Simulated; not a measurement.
Wanted: the native input for a run.

```yaml
Task: density of states
Functional: HF
Potentials_or_basis: built-in PAW polarizable
Cutoff: "420 eV (not typed: the program's choice for these potentials)"
k_mesh: 7 × 7 × 7
Occupations: gaussian, width 0.1 eV
Spin: no spin polarisation
```

TaC:

```xyz
2
Lattice="0.0000 2.2230 2.2230 2.2230 0.0000 2.2230 2.2230 2.2230 0.0000" Properties=species:S:1:pos:R:3 pbc="T T T"
Ta    0.0000    0.0000    0.0000
C     2.2230    2.2230    2.2230
```

These files were run (other wordings do the same):

input.yaml

```yaml
crystal:
  lattice:
    - [0.0, 2.223, 2.223]
    - [2.223, 0.0, 2.223]
    - [2.223, 2.223, 0.0]
  atoms:
    - { symbol: Ta, position: [0.0, 0.0, 0.0] }
    - { symbol: C, position: [0.5, 0.5, 0.5] }
hamiltonian:
  xc: hf
  pseudopotentials: { kind: paw, partial_waves: polarizable }
kpoints:
  mp_grid: { grid: [7, 7, 7] }
scf:
  occupations: { method: gaussian, width: 0.1 }
  n_extra_bands: 16
output:
  forces: true
  stress: true
  eigenvalues: true
  dos: { projected: false, de: 0.05 }
```

Potentials or basis: built-in PAW polarizable.

Run with:

```console
$ dft run input.yaml --threads 1 --pin off --max-ram 2560MiB --backend cpu --events-out ev --progress --plain --runs-dir out
```

It gave:

* Pressure: 12.2 GPa
* Band gap on the k mesh: none (metal or under the smearing width)
* Density of states at the Fermi level: 0.21 states/eV per cell

Caveat: the PAW data sets come from PBE, with cores solved anew for the run's functional, which leaves a small shift of forces and pressure; the thresholds are loose for stress.

Wall time 47 s on 1 thread of Arm Neoverse V1 (shared host), peak memory 1.1 GiB.
